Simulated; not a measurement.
# BaAg₂S₂, relaxation

Input:

```yaml
crystal:
  lattice:
    - [4.348415, 0.0, 0.0]
    - [-2.174208, 3.765841, 0.0]
    - [0.0, 0.0, 7.132353]
  atoms:
    - { symbol: Ba, position: [0.0, 0.0, 0.0] }
    - { symbol: Ag, position: [0.3333, 0.6667, 0.6225] }
    - { symbol: Ag, position: [0.6667, 0.3333, 0.3775] }
    - { symbol: S, position: [0.3333, 0.6667, 0.2529] }
    - { symbol: S, position: [0.6667, 0.3333, 0.7471] }
  symmetry: { tolerance: 0.0003 }
kpoints:
  mp_grid: { grid: [7, 7, 4], shift: [0, 0, 0] }
magnetization:
  spin_polarized: false
scf:
  occupations: { method: fermi_dirac, width: 0.0167 }
  lower_state_search: "off"
hamiltonian:
  pseudopotentials: { kind: paw }
  xc: r2scan
basis:
  ecutwfc: 500
  fft_grid_basis: typed
relax:
  max_steps: 40
  cell: { p_target: 0.0 }
output:
  forces: true
  stress: true
  eigenvalues: true
  bader: true
  populations: true
  elf: true
  write_potential: true
  volumetric_format: npy
  dos:
    e_range: [-12, 8]
    de: 0.05
    projected: { site_lists: { Ag: [Ag], Ba: [Ba], S: [S] } }
checkpoint:
  read: saved_state
```

Launch command:

```bash
dft run input.yaml --threads 2 --pin off --max-ram 3584MiB --backend cpu --events-out ev --progress --plain --runs-dir out
```

Origin of the cell: a database entry, scaled a little.

The saved state is a converged single point of the same cell.

Output (shortened):

```
SCF iter   1: F=-22989.217257 eV  HF=-22989.216562 eV  Δρ=5.23e-4  dr2=2.11e-4  dr2_τ=3.95e-4
SCF iter   2: F=-22989.217381 eV  HF=-22989.217329 eV  Δρ=2.82e-4  dr2=6.30e-5  dr2_τ=2.53e-5
SCF iter   3: F=-22989.217401 eV  HF=-22989.217401 eV  Δρ=4.19e-5  dr2=3.96e-6  dr2_τ=3.75e-7
SCF iter   4: F=-22989.217402 eV  HF=-22989.217402 eV  Δρ=1.83e-5  dr2=5.49e-7  dr2_τ=6.56e-8
SCF iter   5: F=-22989.217402 eV  HF=-22989.217402 eV  Δρ=8.26e-6  dr2=8.44e-8  dr2_τ=6.52e-9
relax step   1: F+E_penalty+E_count = -22989.217402 eV  Δ(F+E_penalty+E_count) = +0.000e0 eV  max|allowed force component| = 1.129e-1 eV/Å  Δτ_max = 0.0000 Å  P = +1.945 GPa  Ω = 116.795 Å³ […]
relax step   2: F+E_penalty+E_count = -22989.226530 eV  Δ(F+E_penalty+E_count) = -9.128e-3 eV  max|allowed force component| = 2.349e-1 eV/Å  Δτ_max = 0.0564 Å  P = -0.942 GPa  Ω = 122.841 Å³ […]
relax step   3: F+E_penalty+E_count = -22989.241978 eV  Δ(F+E_penalty+E_count) = -1.545e-2 eV  max|allowed force component| = 3.337e-3 eV/Å  Δτ_max = 0.0345 Å  P = -0.085 GPa  Ω = 120.753 Å³ […]
relax step   4: F+E_penalty+E_count = -22989.242121 eV  Δ(F+E_penalty+E_count) = -1.430e-4 eV  max|allowed force component| = 3.693e-3 eV/Å  Δτ_max = 0.0016 Å  P = +0.008 GPa  Ω = 120.548 Å³ […]
relax step   5: F+E_penalty+E_count = -22989.242990 eV  Δ(F+E_penalty+E_count) = -8.691e-4 eV  max|allowed force component| = 3.673e-3 eV/Å  Δτ_max = 0.0000 Å  P = +0.014 GPa  Ω = 120.548 Å³  stress off target by 3.59e-2 GPa […]
SCF 5 converged in 7 iterations: F = -22989.242990 eV  dr2 = 3.72e-12
basis re-selected at this cell: Δ(F+E_penalty+E_count) = -8.691e-4 eV, ΔP = +0.006 GPa vs the last step (what re-selecting the basis moved, of the pressure what is left beyond the Pulay corre […]
SCF converged after 7 iterations
Free energy (F): -22989.242990 eV
Harris-Foulkes:  -22989.242990 eV  (|F-HF|=3.64e-12)
Internal energy: -22989.242990 eV  (E = F + TS)
E sigma→0 (E₀):  -22989.242990 eV
Fermi energy:    9.626715 eV
--- Per-component energies (eV) ---
  E_band       = -775.837910
  E_kinetic    = 1439.787317
  E_local      = -7759.467134  (includes V_loc(G=0)·N_el)
  E_nonlocal   = 279.107671
  E_hartree    = 3488.904866
  E_xc         = -696.862497
  E_vxc        = -861.133741  (∫ρ·V_xc dr)
  E_paw        = -14319.116205  (= ΣΔE_a)
  E_vpaw       = -905.565872  (= ΣTr[D̂ρ^β])
  E_aug_tail   = 0.000130  (compensation charges beyond the density's cutoff)
  E_vtau       = 53.624040  (kinetic-family band-sum trace: ∫τ·v_τ [+ j·A + Jᵃ·Aᵃ] dr)
  E_ewald      = -5420.429401
  E_core_change = -1.167739  (= ΣΔE_core)
  E_smearing   = -0.000000  (= −TS)
  Σ components = -22989.242990   (vs F -22989.242990, Δ=0.00e0)
--- Forces (eV/Å), atoms counted from 1 ---
  atom   1  Ba     0.000000    -0.000000     0.000000
  atom   2  Ag    -0.000000     0.000000     0.003673
  atom   3  Ag     0.000000    -0.000000    -0.003673
  atom   4  S      0.000000     0.000000    -0.001208
  atom   5  S     -0.000000    -0.000000     0.001208
  max |Σ_I F_I| component: 1.85e-17 eV/Å
--- Stress (GPa, compression-positive) ---
        0.003010      -0.000000      -0.000000
       -0.000000       0.003010       0.000000
        0.000000       0.000000       0.035905
  P = ⅓ Tr σ = 0.0140 GPa (0.140 kbar)
--- Relaxed structure (4 steps of the walk, 4 accepted, 1 SCFs on fresh bases) ---
  F+E_penalty+E_count = -22989.242990 eV   max|allowed force component| = 3.673e-3 eV/Å   (the final SCF, on the basis selected at the relaxed cell)
  cell:  # Å, volume = 120.5479 Å³
    - [4.385074, 2.911e-7, 5.039e-19]
    - [-2.192537, 3.797585, 7.019e-18]
    - [8.265e-19, 1.377e-17, 7.238946]
  atoms:
    - { symbol: Ba, position: [0.0, 0.0, -1.953e-19] }
    - { symbol: Ag, position: [0.333333, 0.666667, 0.623512] }
    - { symbol: Ag, position: [0.666667, 0.333333, 0.376488] }
    - { symbol: S, position: [0.333333, 0.666667, 0.255931] }
    - { symbol: S, position: [0.666667, 0.333333, 0.744069] }
--- Löwdin populations: 5 sites ---
  site symbol       q [e]
     0     Ba      8.3552
     1     Ag     18.4859
     2     Ag     18.4859
     3      S      7.0565
     4      S      7.0565
  spilling = 0.009334 (of n_electrons = 60.000000)
--- Bader charges: 5 sites ---
  site symbol  charge [e]  shift [e]
     0     Ba      1.4326     0.0000
     1     Ag      0.3558     0.0013
     2     Ag      0.3558     0.0013
     3      S     -1.0721     0.0013
     4      S     -1.0721     0.0013
  estimated error of the sums over rays = 5.9e-4 e
```

The starting structure.

Space group P-3m1 (No. 164); the run's cell has a = 4.348 Å, b = 4.348 Å, c = 7.132 Å, α = 90.00°, β = 90.00°, γ = 120.00°. Shortest distances: Ag–S 2.64 Å, Ag–Ag 3.06 Å, Ba–S 3.09 Å.

After:

Space group P-3m1 (No. 164); the run's cell has a = 4.385 Å, b = 4.385 Å, c = 7.239 Å, α = 90.00°, β = 90.00°, γ = 120.00°. Shortest distances: Ag–S 2.66 Å, Ag–Ag 3.10 Å, Ba–S 3.14 Å.

* Free energy lowered by: 5.1 meV/atom
* Volume change: 3.21 %
* Final pressure: 0.01 GPa
* Relaxation steps listed: 5

Caveats: the relaxation held the start's symmetry, so the end may be a saddle point.

Time: 61 s on 2 threads of Arm Neoverse V2 (shared host), peak memory 0.74 GiB, from a saved density.
